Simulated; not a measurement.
A crystal relaxed with r2SCAN+rVV10 has space group C2/m (No. 12) and a = 12.381 Å, b = 3.907 Å, c = 8.469 Å, β = 115.0°.

```
atom  site       x       y       z
  In    2a  0.0000  0.0000  0.0000
  Bi    4i  0.7965  0.0000  0.2767
   S    4i  0.6622  0.5000  0.3180
   S    4i  0.8749  0.5000  0.0548
  Xx    2d  0.0000  0.5000  0.5000
```

The r2SCAN gap is indirect, 1.95 eV (D₂–A (0.52 of the way from D₂) to k = (0.180, 0.180, -0.398)), below the direct gap of 2.02 eV at k = (0.180, 0.180, -0.398). The HSE06 gap is indirect, 2.34 eV (Γ to k = (0.180, 0.180, -0.398)), below the direct gap of 2.41 eV at k = (0.180, 0.180, -0.398). Meshes: r2SCAN 8×8×4, HSE06 4×4×2.

Task: Which element is Xx?
A. I
B. Br
C. H
D. Cl

Result: D. Xx is Cl: an 8-atom cell of InBi₂S₄Cl (C2/m) from a materials database. Around In lie 6 S at 2.59–2.65 Å; around Bi lie 6 S at 2.68–3.25 Å and 2 Cl at 3.12 Å; around S lie 1 In at 2.59 Å and 3 Bi at 2.68–3.25 Å; around S lie 2 In at 2.65 Å and 3 Bi at 2.71–3.14 Å; around Cl lie 4 Bi at 3.12 Å.

Calculated for a static, non-magnetic cell.

Spin-orbit coupling is left out; in compounds of Pb, Bi, Tl or Hg it can lower a gap by up to about 1 eV, split its edges or invert the bands.

Where an edge lies off the special points, it is a point of the mesh or the k point where a search put PBE's edge or least direct gap, reused for the other functionals, whose own edges may lie a little apart.

Coordinates of k points refer to the reciprocal vectors of the primitive cell of the runs.

The meshes of the hybrids are coarse, so their gaps aren't converged to the digits shown.

Time and hardware: 6 timed runs behind this (inputs of 8 atoms) needed 21 s to 3.3 min of wall time each (median 1.9 min), on 4 threads of Arm Neoverse V1. Among them: PBE band structure, 21 s; r2SCAN single point, 37 s; HSE06 single point, 3.1 min; r2SCAN+rVV10 relaxation, 3.3 min. The times give a sense of scale, and aren't a controlled comparison. The hosts were shared, so the times are rough. The program was a development build.
